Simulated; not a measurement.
ZnS with Te replacing S — gradients around a point defect

Defect: Te replacing S, neutral cell, 32 atoms; a supercell of ZnS (space group P6_3mc) built from a structure deposited in the COD, with all atoms left at the host's positions.

```cif
data_Zn16TeS15
_symmetry_space_group_name_H-M 'P3m1'
_symmetry_Int_Tables_number 156
_cell_length_a 7.6454
_cell_length_b 7.6454
_cell_length_c 12.5200
_cell_angle_alpha 90.000
_cell_angle_beta 90.000
_cell_angle_gamma 120.000
loop_
_atom_site_label
_atom_site_type_symbol
_atom_site_symmetry_multiplicity
_atom_site_Wyckoff_symbol
_atom_site_fract_x
_atom_site_fract_y
_atom_site_fract_z
Zn1 Zn 1 a 0.0000 0.0000 0.0000
Zn2 Zn 3 d 0.0000 0.5000 0.0000
Zn5 Zn 1 a 0.0000 0.0000 0.5000
Zn6 Zn 3 d 0.0000 0.5000 0.5000
Zn9 Zn 3 d 0.1667 0.3333 0.2500
Zn11 Zn 1 c 0.6667 0.3333 0.2500
Zn13 Zn 3 d 0.3333 0.1667 0.7500
Zn14 Zn 1 b 0.3333 0.6667 0.7500
Te Te 1 a 0.0000 0.0000 0.1875
S18 S 3 d 0.0000 0.5000 0.1875
S21 S 1 a 0.0000 0.0000 0.6875
S22 S 3 d 0.0000 0.5000 0.6875
S25 S 3 d 0.1667 0.3333 0.4375
S27 S 1 c 0.6667 0.3333 0.4375
S29 S 3 d 0.3333 0.1667 0.9375
S30 S 1 b 0.3333 0.6667 0.9375
```

One atom of each set is listed.

Level of theory: DFT, PBE, plane waves and PAW, scalar-relativistic, 420 eV cutoff, Γ-centred 3×3×2 k-points, Fermi–Dirac smearing 0.01 eV.

Conventions: |V_zz| ≥ |V_yy| ≥ |V_xx|, η = (V_xx − V_yy)/V_zz, C_Q = eQV_zz/h.

Moments used: Q(67Zn) = 122.0 mb; Q(33S) = -69.40 mb. A dash for C_Q marks nuclei without such a moment.

The last gradient column comes from a run on the pure host: its own cell of 8 atoms at the same lattice, PBE, 10×10×3 k-points, atoms as given. Small differences can come from the two k-meshes.

(1) What gradients do the nuclei at and around the defect feel?

Answers

(1) The run is not spin-polarised.

```tsv
site	atoms alike	distance (Å)	to the next image (Å)	V_zz (10²¹ V/m²)	η	C_Q (MHz)	V_zz (η) in the pure host
Te	1	0.00	7.65	1.18	0.00	–	S 0.098 (0.00)
Zn9	3	2.34	5.89	-2.72	0.05	-8.02	0.007 (0.00)
Zn1	1	2.35	8.00	-2.55	0.00	-7.51	0.18 (0.00)
S18	3	3.82	3.82	-0.88	0.19	1.47	0.098 (0.00)
S25	3	3.83	6.63	0.28	0.80	-0.471	0.18 (0.00)
S29	3	3.83	6.63	-0.36	0.56	0.597	0.18 (0.00)
Zn5	1	3.91	8.59	0.20	0.00	0.588	0.18 (0.00)
Zn11	1	4.48	4.48	-0.013	0.00	-0.040	0.007 (0.00)
Zn2	3	4.49	4.49	0.21	0.03	0.630	0.18 (0.00)
Zn14	1	7.03	7.03	0.052	0.00	0.154	0.007 (0.00)
S22	3	7.33	7.33	0.14	0.15	-0.233	0.098 (0.00)
```

The nearest sites are listed, then the nearest (where missing) and the farthest of each element: 11 of 16 sites, with |V_zz| up to 0.25 on the others.

Against the pure host, among the host's own atoms, the gradient tensor moves most on Zn1 at 2.35 Å, by 2.73 along its most changed direction (V_zz from 0.18 to -2.55); on S22, the farthest listed (7.33 Å), it moves by 0.06. On S18, S25 and S29 the largest value lies along another axis than in the host, so the two V_zz can't be compared directly. On Zn1 the defect's part outweighs the host's, and V_zz turns sign along the same axis.

The impurity has 4 Zn at 2.34–2.35 Å.

The defect repeats with the cell of 32 atoms, so it feels its images. S18, Zn11, Zn2, Zn14 and S22 lie about as near to a second image as to the first, so V_zz and η there (zeros too) aren't those beside a lone defect. Without spin–orbit coupling the gradients at and beside Te can be off by some per cent, at some sites by more. The neighbours have not yet relaxed around the defect (largest force 2.4 eV/Å), and relaxing can change the values around it severalfold.

The run took 42 s of wall time (42 s of CPU time) and 1.4 GiB at its peak, on 1 thread of AMD EPYC 9R45 96-Core Processor (Zen 5) (x86_64; 32 cores open to the job, memory cap 3.0 GiB, no GPU), a shared host with a load of 0.5 a core.
